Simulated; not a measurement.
## WO3 with iodine replacing O: Gradients around a point defect

Defect: iodine replacing O, cell charge +1, 32 atoms; a supercell of WO3 (space group P-42_1m) built from a computed structure from the Materials Project (it need not be an observed phase), with the ions relaxed around the defect (PBE).

Space group Cm (No. 8); a = 13.3959, b = 10.9157, c = 7.7651 Å, β = 125.43°.

| site | Wyckoff | site symmetry | x | y | z |
| --- | --- | --- | --- | --- | --- |
| W1 | 2a | m | 0.2767 | 0.5000 | 0.5057 |
| W2 | 2a | m | 0.7736 | 0.0000 | 0.0384 |
| W3 | 2a | m | 0.2350 | 0.0000 | 0.5138 |
| W4 | 2a | m | 0.7365 | 0.5000 | 0.0154 |
| W5 | 4b | 1 | 0.0056 | 0.7343 | 0.2281 |
| W6 | 4b | 1 | 0.0031 | 0.7331 | 0.7415 |
| I | 2a | m | 0.6316 | 0.0000 | 0.6256 |
| O10 | 2a | m | 0.2646 | 0.5000 | 0.2620 |
| O11 | 4b | 1 | 0.5104 | 0.7551 | 0.5151 |
| O12 | 4b | 1 | 0.4896 | 0.7363 | 0.9869 |
| O13 | 2a | m | 0.7547 | 0.5000 | 0.7620 |
| O14 | 2a | m | 0.2535 | 0.0000 | 0.2621 |
| O17 | 4b | 1 | 0.1246 | 0.1240 | 0.3842 |
| O18 | 4b | 1 | 0.6288 | 0.6242 | 0.8855 |
| O19 | 4b | 1 | 0.8840 | 0.3759 | 0.1382 |
| O20 | 4b | 1 | 0.3773 | 0.8750 | 0.6287 |
| O21 | 4b | 1 | 0.6259 | 0.8706 | 0.9142 |
| O22 | 4b | 1 | 0.1329 | 0.3681 | 0.3328 |
| O23 | 4b | 1 | 0.3791 | 0.3768 | 0.6385 |
| O24 | 4b | 1 | 0.8755 | 0.8763 | 0.1136 |

One atom of each set is listed; the run and its k-mesh use a cell of 32 atoms with edges of 8.64, 8.64, 10.92 Å.

All values are calculated (DFT, PBE, plane waves and PAW, scalar-relativistic, 420 eV cutoff, Γ-centred 3×3×3 k-points, Fermi–Dirac smearing 0.01 eV, cell charge +1), not measured.

C_Q = eQV_zz/h, which is 24.18 MHz for Q = 1 b and V_zz = 10²¹ V/m²; η = (V_xx − V_yy)/V_zz.

Moments used: Q(127I) = -688.2 mb; Q(17O) = -25.58 mb. A dash for C_Q marks nuclei without such a moment.

Task: What gradients do the nuclei at and around the defect feel?

Result: The run is not spin-polarised.

```csv
site,atoms alike,distance (Å),to the next image (Å),V_zz (10²¹ V/m²),η,C_Q (MHz)
I,1,0.00,7.77,-54.2,0.66,903
W1,1,2.60,5.92,-11.79,1.00,–
W2,1,2.61,5.87,13.14,1.00,–
O21,2,2.69,5.66,4.40,0.17,-2.72
O22,2,2.70,5.67,3.33,0.51,-2.06
O11,2,2.98,6.27,-3.89,0.62,2.41
W3,1,4.86,5.82,9.27,0.56,–
O13,1,5.59,5.62,3.34,0.04,-2.07
```

The nearest sites are listed, then the nearest (where missing) and the farthest of each element: 8 of 20 sites, with |V_zz| up to 16.65 on the others.

In the pure host the sites of O and W aren't cubic and carry a gradient already, which isn't given here, so their values aren't the defect's effect alone.

The impurity has 2 W at 2.60–2.61 Å, angle 106°. It stands 1.3 Å off the host's site.

The defect repeats with the cell of 32 atoms, so it feels its images. O13 lies about as near to a second image as to the first, so V_zz and η there (zeros too) aren't those beside a lone defect. The relaxation keeps the site symmetry m of the start, so the impurity can move only within its mirror plane; a start off the site could end lower. A uniform background compensates the cell's charge. Without spin–orbit coupling the gradients at and beside I and W can be off by some per cent, at some sites by more. Where η is near 1 the sign of V_zz means little.

The run behind this (32 atoms in its input) took 25 min of wall time on one thread of Arm Neoverse V2. Command: `dft run input.yaml --threads 1 --pin off --max-ram 3072MiB --backend cpu --events-out ev --progress --plain --runs-dir out`. The machine was shared, and the program was a development build.
